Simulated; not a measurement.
TlPd3: what symmetry allows forces and stress to be

```yaml
crystal:
  lattice:
    - [4.04772, 0.00000, 0.00000]
    - [0.00000, 4.04772, 0.00000]
    - [0.00000, 0.00000, 4.06540]
  atoms:
    - { symbol: Tl, position: [0.00000, 0.00000, 0.00000] }
    - { symbol: Pd, position: [0.50000, 0.50000, 0.00000] }
    - { symbol: Pd, position: [0.53706, 0.00000, 0.50000] }
    - { symbol: Pd, position: [0.00000, 0.50000, 0.50000] }
```

These are results of DFT PBE, scalar-relativistic, plane waves, PAW, not measurements.

Plane waves to 420 eV, a k mesh through Γ of 10×10×10 on the computed 4-atom cell and Gaussian smearing (0.10 eV); no spin polarisation.

This distorted cell has space group Pmm2, with 4 operations.

Problem. Without a calculation: in which directions can each atom feel a force?

Solution. A force must be left unchanged by every operation that keeps its atom in place, so it lies in the space that those operations leave fixed. Atoms that the group maps onto each other feel forces of one size.
```json
{"atom": "Tl1", "site symmetry": "mm2", "operations at the site": "4", "equivalent to atom": "1", "allowed force (Cartesian)": "along (1.00, 0.00, 0.00)"}
{"atom": "Pd2", "site symmetry": "mm2", "operations at the site": "4", "equivalent to atom": "2", "allowed force (Cartesian)": "along (1.00, 0.00, 0.00)"}
{"atom": "Pd3", "site symmetry": "mm2", "operations at the site": "4", "equivalent to atom": "3", "allowed force (Cartesian)": "along (1.00, 0.00, 0.00)"}
{"atom": "Pd4", "site symmetry": "mm2", "operations at the site": "4", "equivalent to atom": "4", "allowed force (Cartesian)": "along (1.00, 0.00, 0.00)"}
```

That leaves 4 independent force components of 12, tied by 1 condition that the forces sum to zero, so 3 remain. A relaxation in this cell that keeps the symmetry moves the atoms in these directions alone.

Problem. And the stress tensor?

Solution. It must be invariant under the point group, which leaves 3 independent components: yz, xz, xy vanish.

Problem. Do the computed values obey this?

Solution. Yes. Forces (eV/Å):
```
Tl1  0.589  0.000  0.000
Pd2 -0.113  0.000  0.000
Pd3 -1.023  0.000  0.000
Pd4  0.547  0.000  0.000
```

Stress (GPa, compression positive, xx yy zz yz xz xy): 4.10 4.29 4.17 0.00 0.00 0.00. The program imposes the same operations on density, forces and stress, so this confirms the analysis and is no independent test of the calculation.

Spin–orbit coupling is left out, which can shift energies with elements as heavy as these.

Run time: the PBE single point behind this (4 atoms in its input) took 23 s of wall time on one thread (processor not recorded). The command was `dft run input.yaml --threads 1 --pin off --max-ram 1331MiB --backend cpu --events-out ev --progress --plain --runs-dir out`. The program was a development build.
